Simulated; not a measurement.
Zone-centre modes in Bi2PbSe4

Method: DFT PBE, scalar-relativistic, plane waves, PAW. The runs took a 420 eV cutoff, a Γ-centred 6×6×6 mesh and Gaussian smearing (0.05 eV). Spin–orbit coupling is left out, which can shift energies with elements as heavy as these. No spin polarisation.

The starting cell (relaxed at this level; it needn't be the usual structure):

```yaml
crystal:
  lattice:
    - [2.12020, 1.22410, 14.11281]
    - [-2.12020, 1.22410, 14.11281]
    - [0.00000, -2.44820, 14.11281]
  atoms:
    - { symbol: Bi, position: [0.57688, 0.57688, 0.57688] }
    - { symbol: Bi, position: [0.42312, 0.42312, 0.42312] }
    - { symbol: Pb, position: [0.00000, 0.00000, 0.00000] }
    - { symbol: Se, position: [0.87423, 0.87423, 0.87423] }
    - { symbol: Se, position: [0.71073, 0.71073, 0.71073] }
    - { symbol: Se, position: [0.28927, 0.28927, 0.28927] }
    - { symbol: Se, position: [0.12577, 0.12577, 0.12577] }
```

The cell holds layers and no dispersion correction was added, so their binding is poorly described.

Harmonic modes by finite displacements of 0.02 Å, without the LO–TO term.

Problem. At this geometry, is the structure stable against these modes?

Solution. Yes: no mode is imaginary beyond 10 cm⁻¹, and only the three translations lie near zero.

Problem. List the wavenumbers in cm⁻¹.

Solution. 0, 0, 0, 27, 27, 44, 45, 45, 64, 64, 82, 98, 98, 128, 128, 129, 129, 135, 147, 163, 169.

Cost: 1 run of about 13 core-minutes, on Arm Neoverse V1 (shared hosts).